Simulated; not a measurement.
The system is ZrO2.

```
CELL_PARAMETERS angstrom
4.86771 0.00000 0.00000
0.00000 4.86771 0.00000
0.00000 0.00000 3.25880
ATOMIC_POSITIONS crystal
Zr 0.50000 0.50000 0.50000
Zr 0.00000 0.00000 0.00000
O 0.30560 0.69440 0.00000
O 0.80560 0.80560 0.50000
O 0.19440 0.19440 0.50000
O 0.69440 0.30560 0.00000
```

Measurements of this composition are mostly on another form, of space group No. 14.

Base run:

- Program: an electronic-structure code
- Functional: PBE0
- Potentials or basis: built-in PAW
- Cutoff: 420 eV
- Density cutoff: 1680 eV
- k mesh: 4 × 4 × 6
- Occupations: fixed
- Spin: no spin polarisation

Its results: band gap on the k mesh 5.97 eV, indirect (least direct gap 5.98 eV); largest force 0.111 eV/Å.

The run is repeated on the same cell with these changes: functional from PBE0 to HSE06; level from pbe0 to hse06. What comes out?

Band gap on the k mesh 5.21 eV, indirect (least direct gap 5.22 eV); largest force 0.114 eV/Å.

Caveats: the PAW data sets come from PBE, with cores solved anew for the run's functional, which leaves a small shift of forces and pressure.

Not every run made on this cell is shown here.

Wall time of the runs with 6 atoms in the input: PBE0 band structure, 36 s; HSE06 band structure, 41 s. They ran on one NVIDIA H100 GPU, with 2 threads of AMD EPYC 7R13 (Zen 3). Each time covers all that its run computed. The hosts were shared, so the times are rough. The program was a development build.
